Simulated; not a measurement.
input.yaml

```yaml
crystal:
  lattice:
    - [3.429765377, -2.4462876555, 0.0]
    - [3.429765377, 2.4462876555, 0.0]
    - [0.0, 0.0, 7.8189414587]
  atoms:
    - { symbol: Br, position: [0.0, 0.0, 0.0] }
    - { symbol: Br, position: [0.0, 0.0, 0.5] }
    - { symbol: Cl, position: [0.2934397971, 0.7065602029, 0.25] }
    - { symbol: Cl, position: [0.7065602029, 0.2934397971, 0.75] }
basis:
  ecutwfc: 500
kpoints:
  mp_grid: { grid: [8, 8, 4] }
hamiltonian:
  xc: r2scan
scf:
  occupations: { method: gaussian, width: 0.02 }
output:
  forces: true
  stress: true
  eigenvalues: true
relax:
  adjacent_minimum: "off"
  f_tol: 0.01
  max_steps: 30
  cell: { stress_tol: 0.1, fix: [volume] }
```

Launched with
```bash
dft run input.yaml --threads 1 --pin off --max-ram 2560MiB --backend cpu --events-out ev --progress --plain --runs-dir out
```

Level of theory: DFT r2SCAN, scalar-relativistic, plane waves, PAW.

Abridged output (final results; tables in files aren't shown):

```
SCF 5 converged in 3 iterations: F = -7753.080200 eV  dr2 = 1.16e-10
SCF converged after 3 iterations
Free energy (F): -7753.080200 eV
Harris-Foulkes:  -7753.080200 eV  (|F-HF|=2.75e-10)
Internal energy: -7753.080200 eV  (E = F + TS)
E sigma→0 (E₀):  -7753.080200 eV
Fermi energy:    1.546296 eV
--- Per-component energies (eV) ---
  E_band       = -154.604211
  E_kinetic    = 580.595120
  E_local      = -1097.195753  (includes V_loc(G=0)·N_el)
  E_nonlocal   = 196.984764
  E_hartree    = 320.886646
  E_xc         = -702.800497
  E_vxc        = -490.340733  (∫ρ·V_xc dr)
  E_paw        = -5873.991323  (= ΣΔE_a)
  E_vpaw       = -12.467487  (= ΣTr[D̂ρ^β])
  E_aug_tail   = 0.000075  (compensation charges beyond the density's cutoff)
  E_vtau       = 26.046384  (kinetic-family band-sum trace: ∫τ·v_τ [+ j·A + Jᵃ·Aᵃ] dr)
  E_ewald      = -1176.970033
  E_core_change = -0.589201  (= ΣΔE_core)
  E_smearing   =  0.000000  (= −TS)
--- Forces (eV/Å), atoms counted from 1 ---
  atom   1  Br     0.00000000     0.00000000     0.00000000
  atom   2  Br     0.00000000     0.00000000     0.00000000
  atom   3  Cl     0.00000000    -0.00884796     0.00000000
  atom   4  Cl     0.00000000     0.00884796     0.00000000
--- Stress (GPa, compression-positive) ---
       -0.279502       0.000000       0.000000
        0.000000      -0.233233       0.000000
        0.000000       0.000000      -0.253566
  P = ⅓ Tr σ = -0.2554 GPa (-2.554 kbar)
--- Band table (eV; the first three rows and the last of 63) ---
  k-point 0: bands = ["-16.2793", "-15.0407", "-14.2809", "-12.2141", "-5.4134", "-3.8634", "-1.9858", "-1.7856", "-1.6076", "-1.4188", "-1.1724", "-0.5003", "-0.4111", "0.2063", "2.6111", "3.5910", "6.8614", "8.0119"]
  k-point 1: bands = ["-16.1769", "-15.4172", "-13.8001", "-12.4590", "-5.1795", "-4.0855", "-1.9242", "-1.8100", "-1.8082", "-1.5377", "-0.8250", "-0.5057", "-0.2850", "0.1371", "2.5723", "3.2890", "7.1532", "8.1124"]
  k-point 2: bands = ["-15.8775", "-15.8775", "-13.0677", "-13.0677", "-4.6293", "-4.6293", "-1.8629", "-1.8629", "-1.7552", "-1.7552", "-0.5496", "-0.5496", "-0.0499", "-0.0499", "2.7674", "2.7674", "7.7812", "7.7812"]
  k-point 62: bands = ["-15.7376", "-15.7376", "-13.0486", "-13.0486", "-4.7269", "-4.7269", "-2.9183", "-2.9183", "-2.1000", "-2.1000", "-0.5560", "-0.5560", "-0.2071", "-0.2071", "2.6956", "2.6956", "9.7041", "9.7041"]
--- Relaxed structure (4 steps of the walk, 4 accepted, 1 SCFs on fresh bases) ---
  F+E_penalty+E_count = -7753.08020016 eV   max|allowed force component| = 8.848e-3 eV/Å   (the final SCF, on the basis selected at the relaxed cell)
  cell:  # Å, volume = 131.2049 Å³
    - [3.44650996, -2.46087286, 0.0]
    - [3.44650996, 2.46087286, 0.0]
    - [0.0, 0.0, 7.73483725]
  atoms:
    - { symbol: Br, position: [0.0, 0.0, 0.0] }
    - { symbol: Br, position: [0.0, 0.0, 0.50000000] }
    - { symbol: Cl, position: [0.28965733, 0.71034266, 0.25000000] }
    - { symbol: Cl, position: [0.71034266, 0.28965733, 0.75000000] }
```

The relaxation met its thresholds.

Time: 90 s on 1 thread of Arm Neoverse V2, on a shared host, peak memory 0.78 GiB.

The cell holds chains, and r2SCAN describes their binding at middle range but leaves out its long-range dispersion part.